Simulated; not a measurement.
# Sensitivity of the gradients in MgH12SO9 to the input

Cell: a refined structure from the COD, atoms as given.

Space group R3:H (No. 146); a = 8.8027, c = 9.0552 Å, γ = 120.00°.

```csv
site,Wyckoff,site symmetry,x,y,z
Mg,3a,3.,0.0000,0.0000,0.0000
H2,9b,1,0.2627,0.3486,0.5462
H5,9b,1,0.9738,0.8182,0.7519
H8,9b,1,0.5624,0.5210,0.4964
H11,9b,1,0.7702,0.6379,0.4981
S,3a,3.,0.0000,0.0000,0.4972
O15,9b,1,0.1774,0.1270,0.5677
O18,9b,1,0.3303,0.4757,0.5248
O21,9b,1,0.6683,0.5313,0.4549
```

One atom of each set is listed; the run and its k-mesh use a cell of 23 atoms with edges of 5.91, 5.91, 5.91 Å.

Reference run. All values are calculated (DFT, PBE, plane waves and PAW, scalar-relativistic, 420 eV cutoff, Γ-centred 4×4×4 k-points, Fermi–Dirac smearing 0.02 eV), not measured.

Task: The input is changed as follows: `scf.occupations.method`: fermi_dirac → methfessel_paxton; `scf.occupations.width`: 0.02 → 0.005; `hamiltonian.xc`: pbe → rpbe; `basis.ecutwfc`: not typed → 450 eV. What happens to V_zz (10²¹ V/m²) and η?

Result: 

```tsv
site	V_zz reference	η reference	V_zz changed	η changed
Mg	-0.046	0.00	-0.050	0.00
H2	3.19	0.12	3.16	0.12
H5	2.95	0.14	2.92	0.14
H8	3.99	0.13	3.97	0.13
H11	2.95	0.15	2.92	0.16
S	-21.3	0.00	-21.4	0.00
O15	11.59	0.07	11.73	0.08
O18	-11.78	0.79	-12.13	0.78
O21	-14.30	0.70	-14.68	0.70
```

The largest change of V_zz is on O21, from -14.30 to -14.68. In per cent, |V_zz| changes by -1 to 0 on H, 0 on S, +1 to +3 on O (all sites that start above 0.5). The gap of 4.9 eV is far wider than the smearing, so the levels stay full or empty whatever the smearing's form; with a small gap this would fail. SCF iterations: 8 and 8.

On the reference run: The largest force is 1.4 eV/Å, so the atoms aren't at the calculated equilibrium and relaxing them would move these values. The lattice is static: at room temperature water may turn and average the couplings of its hydrogen.

Time and hardware: of two timed runs behind this (inputs of 23 atoms), the shorter took 14 s of wall time and the longer 18 s, on one thread of Intel Xeon 6975P-C (Granite Rapids). Launch command: `dft run input.yaml --threads 1 --pin off --max-ram 2560MiB --backend cpu --events-out ev --progress --plain --runs-dir out`. The hosts were shared, and the program was a development build.
